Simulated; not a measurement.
Charge transition levels of the Cu on the Al site in AlGaN$_{2}$, term by term

Theory: DFT PBE, scalar-relativistic, plane waves, PAW. Settings: 420 eV cutoff, 2×2×2 k-mesh, shifted by half a step, Gaussian smearing of 0.01 eV, collinear spin.

Host crystal, relaxed:

```cif
data_structure
_symmetry_space_group_name_H-M 'P 1'
_symmetry_Int_Tables_number 1
_cell_length_a 3.1722
_cell_length_b 3.1722
_cell_length_c 5.1428
_cell_angle_alpha 90.000
_cell_angle_beta 90.000
_cell_angle_gamma 120.000
_cell_volume 44.82
loop_
_atom_site_label
_atom_site_type_symbol
_atom_site_fract_x
_atom_site_fract_y
_atom_site_fract_z
_atom_site_occupancy
Al1 Al 0.00000 0.00000 0.99930 1
Ga1 Ga 0.66667 0.33333 0.49727 1
N1 N 0.66667 0.33333 0.11166 1
N2 N 0.00000 0.00000 0.62817 1
```

The Cu on the Al site was set at (0.000, 0.000, 0.999) of the host cell, in a supercell of 36 sites (403 Å³), relaxed at fixed cell in each charge q. The host's Kohn–Sham gap is 2.69 eV and its static dielectric constant 9.7 (mean). For each charge: the supercell's free energy over the neutral one with q electrons exchanged at the valence band top, F(q) − F(0) + qE_v; the image-charge term; and the term that aligns the potential far from the defect with the host's.

| q | F(q) − F(0) + qE_v (eV) | image charge (eV) | alignment (eV) |
| --- | --- | --- | --- |
| +1 | -0.304 | 0.286 | 0.041 |
| 0 | 0.000 | 0.000 | 0.000 |
| -1 | 0.875 | 0.286 | -0.185 |

**Question.** Add the terms and find the levels between neighbouring charges, ε(q/q′) = [A(q′) − A(q)]/(q − q′), with and without the two corrections.

**Answer.** A(q): 0.024 eV for +1, 0.000 eV for 0, 0.976 eV for -1.
| level | corrected (eV over E_v) | uncorrected (eV) |
| --- | --- | --- |
| (+1/0) | -0.02 | 0.30 |
| (0/-1) | 0.98 | 0.88 |

As a check, a point charge in a simple cubic cell of this volume has q²αe²/(2εL) = 0.285 q² eV (e² = 14.40 eV Å, α = 2.837, L = 7.39 Å); the shape of the real cell and the anisotropy of ε can change it somewhat. The term grows as q², so it pushes donor levels down and acceptor levels up. The program doubts the alignment for q = +1, -1, so levels beside it are uncertain by about that term.

**Question.** Which of these charges is lowest with the Fermi level at the valence band top, at mid-gap and at the conduction band bottom?

**Answer.** The line A(q) + qE_F that lies lowest gives the charge: 0 at E_F = 0.00 eV, -1 at E_F = 1.34 eV, -1 at E_F = 2.69 eV. (+1/0) falls outside this Kohn–Sham gap, so the change of charge isn't reached within it; the real gap is usually wider and may hold a localised level, while a level that comes from a carrier in the host's bands only marks the band edge and moves with it. In charge +1, -1 the cell has partly filled levels, from a carrier spread over the host's bands, a defect level that the small cell broadens into a band, or a degenerate defect level that the symmetric start can't split, so the levels beside it are doubtful. In charge +1 the extra carrier may sit in the host's bands, sampled away from their edge; a term of -0.02 eV would put the level beside it at that edge (it also undoes corrections that don't apply to a spread carrier) and isn't included above. Without the alignment that the program doubts, the level (+1/0) would lie at 0.02 eV, inside the gap, so these runs don't decide whether the defect changes charge there. Charges beyond those computed could lie lower near the band edges.

**Question.** The neutral defect forms at 5.87 eV with atoms taken from and returned to the elements. What are the formation energies at those three Fermi levels, and what share of sites would hold the defect at 1200 K with E_F at mid-gap, if the host still stood at that temperature?

**Answer.** E_f = E_f(0) + A(q) + qE_F = 5.87, 5.50, 4.16 eV. In the dilute limit the share is exp(−E_f/k_BT) = exp(−5.505/0.1034) = 7.6×10⁻²⁴, leaving out degeneracy and vibrational entropy. Both elements stand at their elemental potentials, a limit that the host or competing compounds often put out of reach. The small cell and the narrow Kohn–Sham gap leave errors of tenths of an eV or more, which change the share by orders of magnitude.

Run times: 8 of the runs behind this took 1.9 s to 1.9 min of wall time each (median 18 s), on 1 to 4 threads of Arm Neoverse V1 (where recorded). Of these: PBE single point, 8.2 s on 4 threads; PBE relaxation (3 runs), 86 s to 1.9 min each on 4 threads. Launch command of the longest: `dft run input.yaml --threads 4 --pin off --max-ram 6144MiB --backend cpu --events-out ev --progress --plain --runs-dir out`. Each time covers all that its run computed. Some machines were shared, and the program was a development build.
